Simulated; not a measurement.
Crystal: BiSe.

```
Bi Se
1.0
     0.00000    2.99500    2.99500
     2.99500    0.00000    2.99500
     2.99500    2.99500    0.00000
Bi Se
1 1
Direct
  0.00000 0.00000 0.00000
  0.50000 0.50000 0.50000
```

Measurements of this composition are mostly on another form, of space group No. 164.

| Property | Result |
| --- | --- |
| Program | unnamed code |
| Task | relaxation of cell and atoms |
| Functional | HSEsol |
| Potentials or basis | built-in PAW |
| Cutoff | 420 eV (not typed: the program's choice for these potentials) |
| k mesh | 4 × 4 × 4 |
| Occupations | fermi-dirac, width 0.05 eV |
| Spin | no spin polarisation |

At the start: volume 26.87 Å³/atom.

Q: How do energy, volume and symmetry change on relaxing?

A: It ends after 3 steps and the volume is 27.68 Å³/atom (+3.0 %); space group Fm-3m (No. 225, to 0.05 Å).

Step by step:
| step | energy change (eV) | largest force (eV/Å) | volume (Å³) |
| --- | --- | --- | --- |
| 1 | 0.0000 | 0.0000 | 53.73 |
| 2 | -0.0107 | 0.0000 | 55.37 |
| 3 | -0.0110 | 0.0000 | 55.37 |

Final structure:
```
Bi Se
1.0
     0.00000    3.02513    3.02513
     3.02513    0.00000    3.02513
     3.02513    3.02513    0.00000
Bi Se
1 1
Direct
  0.00000 0.00000 0.00000
  0.50000 0.50000 0.50000
```

Caveat: the k mesh is coarse (spacing up to 0.45 Å⁻¹), so the values aren't converged, least of all with exact exchange; the plane-wave basis is chosen anew once the cell has moved, so the energies of steps on either side of that aren't comparable; the PAW data sets come from PBE, with cores solved anew for the run's functional, which leaves a small shift of forces and pressure.

Timing: the HSEsol cell relaxation behind this (2 atoms in its input) took 41 s (wall time) on 2 threads of Arm Neoverse V1, with a peak memory of 0.78 GiB. Command: `dft run input.yaml --threads 2 --pin off --max-ram 5632MiB --backend cpu --events-out ev --progress --plain --runs-dir out`. The host was shared with other jobs. The program was a development build.
